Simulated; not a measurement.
A 3-atom cell of CdBr2 started from a crystallographic database, relaxed with r2SCAN+rVV10 in a plane-wave code. The symmetry is R-3m (No. 166, trigonal); a = 3.981 Å, c = 18.848 Å in the conventional setting, 28.75 Å³ an atom. Cd has 6 Br at 2.78 Å; Br has 3 Cd at 2.78 Å.

The axes x, y and z are those of this cell:
```yaml
crystal:
  lattice:
    - [1.99054, 1.14924, 6.28279]
    - [-1.99054, 1.14924, 6.28279]
    - [0.00000, -2.29848, 6.28279]
  atoms:
    - { symbol: Cd, position: [0.00000, 0.00000, 0.00000] }
    - { symbol: Br, position: [0.25025, 0.25025, 0.25025] }
    - { symbol: Br, position: [0.74975, 0.74975, 0.74975] }
```

Unstrained: With PBE the valence top lies at Γ–S₀ (0.51 of the way from Γ) and the conduction bottom at Γ, 2.809 eV higher; the smallest vertical gap, at Γ, is 2.989 eV. r2SCAN gives an indirect gap of 3.443 eV, from Γ–S₀ (0.51 of the way from Γ) to Γ; the least direct gap is 3.630 eV at Γ. With HSE06 the valence top lies at Γ–S₀ (0.51 of the way from Γ) and the conduction bottom at Γ, 4.010 eV higher; the smallest vertical gap, at Γ, is 4.203 eV. Meshes: PBE 8×8×8, r2SCAN 8×8×8, HSE06 6×6×6. Strains are changes of length per length, and xy shears are angles. After each strain the atoms were relaxed again with r2SCAN+rVV10 within the symmetry that the strain leaves, so tilts or polar shifts that break it weren't tested; points keep the names that they have in the unstrained zone. The values are computed, spin-unpolarised, and not measurements.

Question: Estimate what epitaxial -2.37 % in the xy plane, free normal strain +2.08 % does to the gap.

Answer: PBE: the gap goes from 2.809 to 2.874 eV (+0.065 eV); the edges go from Γ–S₀ (0.51) → Γ to T → Γ. r2SCAN: the gap goes from 3.443 to 3.520 eV (+0.077 eV); the edges go from Γ–S₀ (0.51) → Γ to T → Γ. HSE06: the gap goes from 4.010 to 4.077 eV (+0.067 eV); the edges go from Γ–S₀ (0.51) → Γ to T → Γ.

Question: Estimate what biaxial -1.17 % in x and y, z held does to the gap.

Answer: PBE: the gap goes from 2.809 to 2.858 eV (+0.049 eV); the edges go from Γ–S₀ (0.51) → Γ to (-0.005, 0.172, -0.177) → Γ. r2SCAN: the gap goes from 3.443 to 3.502 eV (+0.059 eV); the edges go from Γ–S₀ (0.51) → Γ to (-0.005, 0.172, -0.177) → Γ. HSE06: the gap goes from 4.010 to 4.063 eV (+0.053 eV); the edges go from Γ–S₀ (0.51) → Γ to (-0.005, 0.172, -0.177) → Γ.

Question: Apply isotropic -2.74 % on every length. How far does the gap move, against the unstrained cell?

Answer: PBE: the gap goes from 2.809 to 2.849 eV (+0.040 eV); the edges go from Γ–S₀ (0.51) → Γ to (-0.005, 1/6, -0.172) → Γ. r2SCAN: the gap goes from 3.443 to 3.512 eV (+0.069 eV); the edges go from Γ–S₀ (0.51) → Γ to (-0.005, 1/6, -0.172) → Γ.

Question: Apply xy shear, engineering strain (angle) +5.16 %. How far does the gap move, against the unstrained cell?

Answer: PBE: the gap goes from 2.809 to 2.774 eV (-0.035 eV); the edges go from Γ–S₀ (0.51) → Γ to (0.135, -0.057, -0.193) → Γ. r2SCAN: the gap goes from 3.443 to 3.405 eV (-0.038 eV); the edges go from Γ–S₀ (0.51) → Γ to (0.135, -0.057, -0.193) → Γ.

Spin-orbit coupling is left out.

Where an edge lies off the special points, it is a point of the mesh or the k point where a search put PBE's edge or least direct gap, reused for the other functionals, whose own edges may lie a little apart.

Coordinates of k points refer to the reciprocal vectors of the primitive cell of the runs.

Wall times with 3 atoms in the input: PBE single point (5 runs), 1.6 to 7.2 s each; r2SCAN single point (5 runs), 3.4 to 16 s each; HSE06 single point (3 runs), 1.7 to 2 min each. They ran on 4 threads of Intel Xeon Platinum 8375C (Ice Lake). Launch command: `dft run input.yaml --threads 4 --pin off --max-ram 4608MiB --backend cpu --events-out ev --progress --plain --runs-dir out`. This isn't a like-for-like benchmark. The hosts were shared, and the program was a development build.
